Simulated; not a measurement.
# CuPd (Skaergaardite) (Pm-3m): relaxation of cell and atoms with PBEsol

Aim: the relaxation of cell and atoms of CuPd (Skaergaardite) with PBEsol.

Everything below comes from runs of the program. Logs are shortened: lines on timing, memory, paths and dates and some standing lists are left out, and cuts for length are marked.

## (1) Starting point

It takes space group Pm-3m (No. 221, cubic). Conventional cell: a = 2.988 Å, b = 2.988 Å, c = 2.988 Å, α = 90.00°, β = 90.00°, γ = 90.00°. Around Pd (site symmetry m-3m) lie 8 Cu at 2.59 Å. Cu (site symmetry m-3m) is surrounded by 8 Pd at 2.59 Å.

## (2) Relaxation of cell and atoms, PBEsol, target pressure 30 GPa, at which the enthalpy is minimised

input.yaml

```yaml
crystal:
  lattice:
    - [2.988, 0.0, 0.0]
    - [0.0, 2.988, 0.0]
    - [0.0, 0.0, 2.988]
  atoms:
    - { symbol: Pd, position: [0.5, 0.5, 0.5] }
    - { symbol: Cu, position: [0.0, 0.0, 0.0] }
hamiltonian:
  xc: pbesol
  pseudopotentials: { kind: paw }
kpoints:
  mp_grid: { grid: [9, 9, 9] }
scf:
  occupations: { method: fermi_dirac, width: 0.05 }
output:
  forces: true
  stress: true
  eigenvalues: true
relax:
  f_tol: 0.01
  max_steps: 40
  cell: { stress_tol: 0.05, p_target: 30.0 }
```

Potentials or basis: built-in PAW.

Command:

```bash
$ dft run input.yaml --threads 2 --pin off --max-ram 5632MiB --backend cpu --events-out ev --progress --plain --runs-dir out
```

Standard output:

```text
Warning: RAYON_NUM_THREADS=2 ignored (pool sized by the plan → 2); use --threads N
Engine: dft, aarch64-unknown-linux-gnu
Pseudopotentials: kind: paw
Pseudopotential: Pd, paw, valence charge 18, recommended cutoff 420 eV (normal), Pd.paw
Pseudopotential: Cu, paw, valence charge 19, recommended cutoff 420 eV (normal), Cu.paw
Functional definition: PBEsol
  exchange = pbesol_x
  correlation = pbesol_c
Crystal: 2 atoms, lattice volume = 26.677 Å³
Basis set: ecut = 420 eV, 485 PW (Γ), exchange–correlation on 40×40×40 points (8 copies of the dense FFT grid, shifted against one another)
Bands: 23, of which v1, the nominal top of the filled ones, is band 19 counted from 1 (18 counted from 0)
Symmetry: 48 space group operations
Space group: Pm-3m (ITA 221), of the structure as read, at distance tolerance 3.0e-5 Å
k-points: 35 of 729
Non-local potential: Pd, projectors of the file, l = 0: 2, l = 1: 2, l = 2: 2, l = 3: 1
Non-local potential: Cu, projectors of the file, l = 0: 3, l = 1: 2, l = 2: 3, l = 3: 1
PAW form: soft (Blöchl's): semilocal exchange-correlation on the pseudo side does not see the compensation charge
PAW frozen core: Pd, regenerated for the run's functional, and the local potential with it (the file was generated under x = pbe(κ = 0.804, μ = 0.2195149727645171), c = pbe(β = 0.06672455060314922))
PAW frozen core: Cu, regenerated for the run's functional, and the local potential with it (the file was generated under x = pbe(κ = 0.804, μ = 0.2195149727645171), c = pbe(β = 0.06672455060314922))
PAW one-centre angular grid: Pd, 590 points (default); XC on 64 Gauss nodes
PAW one-centre angular grid: Cu, 590 points (default); XC on 64 Gauss nodes
Initial density: superposition of atomic densities (neutral atoms: chi_scale 0, normalization atom), corrected by the library's trained network
Initial wavefunctions: pseudopotential atomic-orbital guess
Functional: x = pbesol(κ = 0.804, μ = 0.12345679012345678), c = pbesol(β = 0.046)
SCF iter   1: F=—  HF=-13495.633793 eV  |F-HF|=—  |Δ(HF+E_count)|=         —  Δρ=1.53e-2  dr2=3.70e-2  ethr=1.77e-3  ⟨swp⟩=5.9  Hψ=3293  notcnv=0
preconditioner: auto → none  [metal: Δε(μ)=0.020 eV  Ē_g=10.567 eV  σ=0.050 eV  W_gap=0.10  n_scr=6 (ndim 8)  ℏωp=32.9 eV  f_vac=0.000  D(μ)=1.71/eV (n_scr^D=18)  sad-step TF]
SCF iter   2: F=—  HF=-13495.627050 eV  |F-HF|=—  |Δ(HF+E_count)|=   6.74e-3  Δρ=4.83e-3  dr2=5.35e-3  ethr=1.00e-4  ⟨swp⟩=2.3  Hψ=1525  notcnv=0  defer=7
SCF iter   3: F=—  HF=-13495.625873 eV  |F-HF|=—  |Δ(HF+E_count)|=   1.18e-3  Δρ=1.01e-3  dr2=1.27e-4  ethr=1.44e-5  ⟨swp⟩=2.4  Hψ=1254  notcnv=0  defer=7
SCF iter   4: F=—  HF=-13495.625841 eV  |F-HF|=—  |Δ(HF+E_count)|=   3.16e-5  Δρ=2.06e-4  dr2=1.02e-5  ethr=3.44e-7  ⟨swp⟩=1.7  Hψ=970  notcnv=0  defer=7
SCF iter   5: F=—  HF=-13495.625782 eV  |F-HF|=—  |Δ(HF+E_count)|=   5.97e-5  Δρ=2.82e-5  dr2=1.45e-7  ethr=2.77e-8  ⟨swp⟩=2.4  Hψ=1115  notcnv=0  defer=7
SCF iter   6: F=-13495.625782 eV  HF=-13495.625782 eV  |F-HF|=4.87e-10  |Δ(HF+E_count)|=   2.99e-8  Δρ=1.78e-6  dr2=5.19e-10  ethr=2.70e-10  ⟨swp⟩=5.2  Hψ=3124  notcnv=0
SCF 1 converged in 6 iterations: F = -13495.625782 eV  dr2 = 5.19e-10
relax step   1: F+E_penalty+E_count = -13495.62578165 eV  Δ(F+E_penalty+E_count) = +0.000e0 eV  max|allowed force component| = 5.062e-30 eV/Å  Δτ_max = 0.0000 Å  P = -4.531 GPa  Ω = 26.677 Å³  (6 SCF iters, dr2 threshold 1.00e-7 eV, accepted)
Crystal: 2 atoms, lattice volume = 22.963 Å³
Basis set: ecut = 420 eV, 461 PW (Γ), exchange–correlation on 40×40×40 points (8 copies of the dense FFT grid, shifted against one another)
Initial density: handed on by an earlier stage of this run
Initial wavefunctions: those handed on with the density
iter 1 solved again at ethr=4.10e-4 eV; its pass at ethr=3.10e-3 eV (dr2=1.52e-1 eV) is discarded
SCF iter   1: F=—  HF=-13495.417279 eV  |F-HF|=—  |Δ(HF+E_count)|=         —  Δρ=2.81e-2  dr2=1.53e-1  ethr=4.10e-4  ⟨swp⟩=1.3  Hψ=4142  notcnv=0
preconditioner: auto → none  [metal: Δε(μ)=0.004 eV  Ē_g=11.959 eV  σ=0.050 eV  W_gap=0.02  n_scr=6 (ndim 8)  ℏωp=35.5 eV  f_vac=0.000  D(μ)=1.69/eV (n_scr^D=18)]
SCF iter   2: F=—  HF=-13495.380542 eV  |F-HF|=—  |Δ(HF+E_count)|=   3.67e-2  Δρ=7.07e-3  dr2=8.71e-3  ethr=4.10e-4  ⟨swp⟩=2.0  Hψ=1266  notcnv=0
SCF iter   3: F=—  HF=-13495.378001 eV  |F-HF|=—  |Δ(HF+E_count)|=   2.54e-3  Δρ=2.81e-3  dr2=1.19e-3  ethr=2.35e-5  ⟨swp⟩=2.4  Hψ=1504  notcnv=0
SCF iter   4: F=—  HF=-13495.377717 eV  |F-HF|=—  |Δ(HF+E_count)|=   2.84e-4  Δρ=6.73e-4  dr2=7.89e-5  ethr=3.21e-6  ⟨swp⟩=2.4  Hψ=1339  notcnv=0
SCF iter   5: F=—  HF=-13495.377725 eV  |F-HF|=—  |Δ(HF+E_count)|=   8.77e-6  Δρ=9.29e-5  dr2=9.53e-7  ethr=2.13e-7  ⟨swp⟩=1.9  Hψ=1033  notcnv=0
[... 51 lines left out ...]
iter 5 did not close the SCF: its close was put off for the readings that it lacked (scf_convergence_deferred on its scf_iter line)
SCF iter   5: F=-13495.392537 eV  HF=-13495.392537 eV  |F-HF|=0.00e0  |Δ(HF+E_count)|=  3.64e-12  Δρ=1.23e-7  dr2=1.85e-12  ethr=1.00e-12  ⟨swp⟩=1.0  Hψ=805  notcnv=0
SCF iter   6: F=-13495.392537 eV  HF=-13495.392537 eV  |F-HF|=1.82e-12  |Δ(HF+E_count)|=  1.82e-12  Δρ=1.03e-8  dr2=1.49e-14  ethr=1.00e-12  ⟨swp⟩=1.0  Hψ=1752  notcnv=0
SCF 6 converged in 6 iterations: F = -13495.392537 eV  dr2 = 1.49e-14
relax step   6: F+E_penalty+E_count = -13495.39253712 eV  Δ(F+E_penalty+E_count) = -9.148e-4 eV  max|allowed force component| = 8.415e-30 eV/Å  Δτ_max = 0.0000 Å  P = +30.000 GPa  Ω = 23.056 Å³  energy of the carried Pulay correction = -3.592e-6 eV  (6 SCF iters, dr2 threshold 1.20e-8 eV, accepted)
iter 1 solved again at ethr=1.59e-8 eV; its pass at ethr=3.10e-3 eV (dr2=5.87e-6 eV) is discarded
SCF iter   1: F=—  HF=-13495.392538 eV  |F-HF|=—  |Δ(HF+E_count)|=         —  Δρ=3.31e-6  dr2=9.62e-10  ethr=1.59e-8  ⟨swp⟩=3.3  Hψ=5512  notcnv=0
SCF iter   2: F=—  HF=-13495.392553 eV  |F-HF|=—  |Δ(HF+E_count)|=   1.52e-5  Δρ=2.22e-6  dr2=4.26e-10  ethr=2.60e-12  ⟨swp⟩=3.0  Hψ=1747  notcnv=0
SCF iter   3: F=—  HF=-13495.392553 eV  |F-HF|=—  |Δ(HF+E_count)|=  7.28e-11  Δρ=7.79e-7  dr2=2.56e-11  ethr=1.15e-12  ⟨swp⟩=2.1  Hψ=1096  notcnv=0
iter 4 did not close the SCF: its close was put off for the readings that it lacked (scf_convergence_deferred on its scf_iter line)
SCF iter   4: F=-13495.392553 eV  HF=-13495.392553 eV  |F-HF|=1.82e-12  |Δ(HF+E_count)|=  1.09e-11  Δρ=1.80e-7  dr2=2.09e-12  ethr=1.00e-12  ⟨swp⟩=1.0  Hψ=805  notcnv=0
iter 5 did not close the SCF: its close was put off for the readings that it lacked (scf_convergence_deferred on its scf_iter line)
SCF iter   5: F=-13495.392553 eV  HF=-13495.392553 eV  |F-HF|=0.00e0  |Δ(HF+E_count)|=    0.00e0  Δρ=4.06e-8  dr2=2.04e-13  ethr=1.00e-12  ⟨swp⟩=1.0  Hψ=805  notcnv=0
iter 6 did not close the SCF: its close was put off for the readings that it lacked (scf_convergence_deferred on its scf_iter line)
SCF iter   6: F=-13495.392553 eV  HF=-13495.392553 eV  |F-HF|=3.64e-12  |Δ(HF+E_count)|=    0.00e0  Δρ=1.31e-8  dr2=2.70e-14  ethr=1.00e-12  ⟨swp⟩=1.0  Hψ=805  notcnv=0
iter 7 did not close the SCF: its close was put off for the readings that it lacked (scf_convergence_deferred on its scf_iter line)
SCF iter   7: F=-13495.392553 eV  HF=-13495.392553 eV  |F-HF|=3.64e-12  |Δ(HF+E_count)|=    0.00e0  Δρ=4.85e-9  dr2=3.11e-15  ethr=1.00e-12  ⟨swp⟩=1.0  Hψ=805  notcnv=0
SCF iter   8: F=-13495.392553 eV  HF=-13495.392553 eV  |F-HF|=1.82e-12  |Δ(HF+E_count)|=  1.82e-12  Δρ=1.16e-9  dr2=1.78e-16  ethr=1.00e-12  ⟨swp⟩=2.0  Hψ=2029  notcnv=0
SCF 7 converged in 8 iterations: F = -13495.392553 eV  dr2 = 1.78e-16
relax step   7: F+E_penalty+E_count = -13495.39255326 eV  Δ(F+E_penalty+E_count) = -1.614e-5 eV  max|allowed force component| = 4.339e-30 eV/Å  Δτ_max = 0.0000 Å  P = +29.998 GPa  Ω = 23.056 Å³  stress off target by 1.80e-3 GPa  SCF on the basis re-selected at this cell (its energy is not comparable with the rows above)  (8 SCF iters)
basis re-selected at this cell: Δ(F+E_penalty+E_count) = -1.614e-5 eV, ΔP = -0.002 GPa vs the last step (what re-selecting the basis moved, of the pressure what is left beyond the Pulay correction that the steps carried, after the strain that the cell walked since its last selection, with what the two solves' SCF thresholds leave and, on support functions, any second-order correction that the steps lacked; it is no measure of the basis error at this ecutwfc). This SCF's stress stands 1.80e-3 GPa from its target on what of the cell is left free (relax.cell.stress_tol is 5.00e-2 GPa) and its largest allowed force component is 4.34e-30 eV/Å (relax.f_tol is 1.00e-2 eV/Å): within both
SCF converged after 8 iterations
Free energy (F): -13495.392553 eV
Harris-Foulkes:  -13495.392553 eV  (|F-HF|=1.82e-12)
Internal energy: -13495.378852 eV  (E = F + TS)
E sigma→0 (E₀):  -13495.385703 eV
Entropy (-TS):   -0.013701 eV (-6.851 meV/atom)
Fermi energy:    21.554985 eV
--- Per-component energies (eV) ---
  E_band       = -368.552890
  E_kinetic    = 820.429697
  E_local      = -5414.521183  (includes V_loc(G=0)·N_el)
  E_nonlocal   = 611.629500
  E_hartree    = 2361.977528
  E_xc         = -259.820135
  E_vxc        = -330.721778  (∫ρ·V_xc dr)
  E_paw        = -5311.501541  (= ΣΔE_a)
  E_vpaw       = -779.324529  (= ΣTr[D̂ρ^β])
  E_aug_tail   = 0.000348  (compensation charges beyond the density's cutoff)
  E_ewald      = -6304.081792
  E_core_change = 0.508726  (= ΣΔE_core)
  E_smearing   = -0.013701  (= −TS)
  E_closure    = -0.000000  (closes the sum)
  Σ components = -13495.392553   (vs F -13495.392553, Δ=0.00e0)
--- Forces (eV/Å), atoms counted from 1 ---
  atom   1  Pd     0.00000000     0.00000000     0.00000000
  atom   2  Cu    -0.00000000    -0.00000000     0.00000000
  max |Σ_I F_I| component: 8.15e-30 eV/Å
--- Stress (GPa, compression-positive) ---
       29.998196       0.000000      -0.000000
        0.000000      29.998196       0.000000
       -0.000000       0.000000      29.998196
  P = ⅓ Tr σ = 29.9982 GPa (299.982 kbar)
--- Band table (eV; the first three rows and the last of 35) ---
  k-point 0: bands = ["-90.2030", "-62.5464", "-47.7312", "-47.7312", "-47.7312", "-28.2453", "-28.2453", "-28.2453", "12.5903", "15.9055", "15.9055", "18.5688", "18.5688", "18.5688", "20.2282", "20.2282", "21.4583", "21.4583", "21.4583", "31.0663", "31.0663", "31.0663", "39.0037"]
  k-point 1: bands = ["-90.2029", "-62.5450", "-47.7329", "-47.7310", "-47.7310", "-28.2649", "-28.2440", "-28.2440", "12.8580", "16.0198", "16.0564", "18.5646", "18.5646", "18.6452", "20.1007", "20.2786", "21.1774", "21.1774", "21.3711", "29.7159", "31.6427", "31.6427", "38.6797"]
  k-point 2: bands = ["-90.2025", "-62.5415", "-47.7374", "-47.7305", "-47.7305", "-28.3141", "-28.2405", "-28.2405", "13.6184", "16.3500", "16.4402", "18.5720", "18.5720", "18.8648", "19.7356", "20.4176", "20.5293", "20.5293", "21.1240", "27.1709", "33.1647", "33.1647", "37.9495"]
  k-point 34: bands = ["-90.2002", "-62.5114", "-47.7440", "-47.7439", "-47.7439", "-28.3724", "-28.3724", "-28.3724", "16.6141", "16.7628", "16.7628", "18.3372", "18.3372", "18.3526", "20.1023", "20.1023", "21.2740", "21.2740", "28.1130", "29.1033", "29.8247", "29.8247", "32.5697"]
--- Relaxed structure (5 steps of the walk, 5 accepted, 2 SCFs on fresh bases) ---
  F+E_penalty+E_count = -13495.39255326 eV   max|allowed force component| = 4.339e-30 eV/Å   (the final SCF, on the basis selected at the relaxed cell)
  cell:  # Å, volume = 23.0559 Å³
    - [2.846169240660224, 6.063670059281687e-34, -5.085658759397544e-34]
    - [6.705646707410765e-34, 2.846169240660224, -2.6481536735324493e-34]
    - [-5.727635407526623e-34, -2.6481536735324493e-34, 2.846169240660224]
  atoms:
    - { symbol: Pd, position: [0.5, 0.5, 0.5] }
    - { symbol: Cu, position: [-4.028467922507109e-36, -9.399758485825547e-36, 4.579837789716212e-49] }
```

It took 5.2 s on 2 threads of Arm Neoverse V1, shared host; peak memory 0.31 GiB.

What came out:

```
Free energy                                            : -13495.3926 eV
Relaxed volume                                         : 11.53 Å³/atom
Relaxed cell                                           : a = 2.846 Å, b = 2.846 Å, c = 2.846 Å, α = 90.00°, β = 90.00°, γ = 90.00°
Space group after relaxing (to 0.05 Å)                 : Pm-3m (No. 221)
Energy change on relaxing (the enthalpy is what falls) : +116.6 meV/atom
Ionic steps                                            : 7
Pressure after relaxing                                : 30.0 GPa
Band gap on the k mesh                                 : none (metal or under the smearing width)
```

The path:
| step | energy change (eV) | largest force (eV/Å) | volume (Å³) |
| --- | --- | --- | --- |
| 1 | 0.0000 | 0.0000 | 26.68 |
| 2 | 0.2481 | 0.0000 | 22.96 |
| 3 | 0.2267 | 0.0000 | 23.08 |
| 4 | 0.2313 | 0.0000 | 23.05 |
| 5 | 0.2342 | 0.0000 | 23.05 |
| 6 | 0.2332 | 0.0000 | 23.06 |
| 7 | 0.2332 | 0.0000 | 23.06 |

Final structure:
```
Pd Cu
1.0
     2.84617    0.00000    0.00000
     0.00000    2.84617    0.00000
     0.00000    0.00000    2.84617
Pd Cu
1 1
Direct
  0.50000 0.50000 0.50000
  0.00000 0.00000 0.00000
```

Caveat: the plane-wave basis is chosen anew once the cell has moved, so the energies of steps on either side of that aren't comparable; the PAW data sets come from PBE, with cores solved anew for the run's functional, which leaves a small shift of forces and pressure.
